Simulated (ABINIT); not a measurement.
A run of ABINIT 10.8.3 (patched build) is set up as follows.

The input run.abi:

```
# Datasets: one volume each
ndtset 7
getwfk -1
scalecart1 3*0.9795861087
scalecart2 3*0.9864848297
scalecart3 3*0.9932883884
scalecart4 3*1.0000000000
scalecart5 3*1.0066227096
scalecart6 3*1.0131594038
scalecart7 3*1.0196128224

# Pseudopotentials
pp_dirpath "./"
pseudos "Nb.LDA_PW-JTH.xml, B.LDA_PW-JTH.xml"

# Structure
acell 3*1.0 Angstrom
rprim
     3.0860000000     0.0000000000     0.0000000000
    -1.5430000000     2.6725543961     0.0000000000
     0.0000000000     0.0000000000     3.3060000000
ntypat 2
znucl 41 5
natom 3
typat 1 2 2
xred
     0.0000000000     0.0000000000     0.0000000000
     0.6666666667     0.3333333333     0.5000000000
     0.3333333333     0.6666666667     0.5000000000

# Plane-wave basis
ecut 10.0
pawecutdg 20.0
pawovlp 30

# k points
kptopt 1
ngkpt 10 10 8
nshiftk 1
shiftk 0.0 0.0 0.0

# Exchange and correlation
ixc 7

# Bands and occupations
nband 14
occopt 3
tsmear 0.05 eV

# SCF cycle
nstep 100
tolvrs 1.0e-9

# Output
iomode 3
prtwf 1
prtden 0
prteig 0
prtebands 0
enunit 2
```

Potentials or basis: JTH PAW LDA v2.0.

Launch:

```bash
$ abinit run.abi > log 2>&1
```

(1) Estimate the equilibrium volume.

(2) What does it give for the bulk modulus at fixed shape and positions?

(3) Estimate the pressure derivative of the bulk modulus.

Answers

(1) 8.94 Å³/atom.

(2) 313 GPa.

(3) 3.7 (rough: it moves with the points fitted).

Caveat: the cutoff is too short for stress, so the log's stress isn't used; pressures at fixed basis lie under the slope of the energies; the cell was scaled at fixed shape and fractional positions, which overstates the stiffness of a crystal with free parameters, most of all of layers and chains; the atomic spheres overlap.

Cost: the LDA equation of state behind this (3 atoms in its input) took 48 s of wall time on one thread of Arm Neoverse V1. The host was shared, so the time is rough.
